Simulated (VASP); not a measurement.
Crystal: TaF3.

```
Ta F
1.0
     3.90120    0.00000    0.00000
     0.00000    3.90120    0.00000
     0.00000    0.00000    3.90120
Ta F
1 3
Direct
  0.00000 0.00000 0.00000
  0.00000 0.00000 0.50000
  0.00000 0.50000 0.00000
  0.50000 0.00000 0.00000
```

```yaml
Program: VASP 6.6.1
Task: relaxation of cell and atoms
Functional: optPBE-vdW
Potentials_or_basis: VASP PAW PBE potentials, release 64 (Ta_pv, F)
Cutoff: 600 eV
k_mesh: 7 × 7 × 7
Occupations: fermi-dirac, width 0.05 eV
Spin: no spin polarisation
```

At the start: pressure 27.0 GPa; volume 14.84 Å³/atom.

Q: Where does the relaxation end?

A: Over 4 steps the energy falls by 203.7 meV/atom and the volume is 17.68 Å³/atom (+19.1 %); space group Pm-3m (No. 221, to 0.05 Å).

Step by step:
```csv
step,energy change (eV),largest force (eV/Å),pressure (GPa),volume (Å³)
1,0.0000,0.0000,27.02,59.37
2,-0.2374,0.0000,-12.55,83.58
3,-0.8146,0.0000,-0.39,70.96
4,-0.8149,0.0000,-0.03,70.72
```

Final structure:
```
Ta F
1.0
     4.13528    0.00000    0.00000
     0.00000    4.13528    0.00000
     0.00000    0.00000    4.13528
Ta F
1 3
Direct
  0.00000 0.00000 0.00000
  0.00000 0.00000 0.50000
  0.00000 0.50000 0.00000
  0.50000 0.00000 0.00000
```

Caveat: the volume moved by over 15 % at a fixed basis, so the end points are rough; the PAW data sets were made with another functional, which shifts forces and pressure a little; the volume moved by +19 % from the deposited cell, more than functionals usually miss.

Run time: the optPBE-vdW cell relaxation behind this (4 atoms in its input) needed 3.8 min (wall time) on one MPI rank of Intel Xeon Platinum 8488C (Sapphire Rapids). Launch command: `mpirun -np 1 vasp_std > vasp.out`. The host was shared with other jobs, which can slow a run.
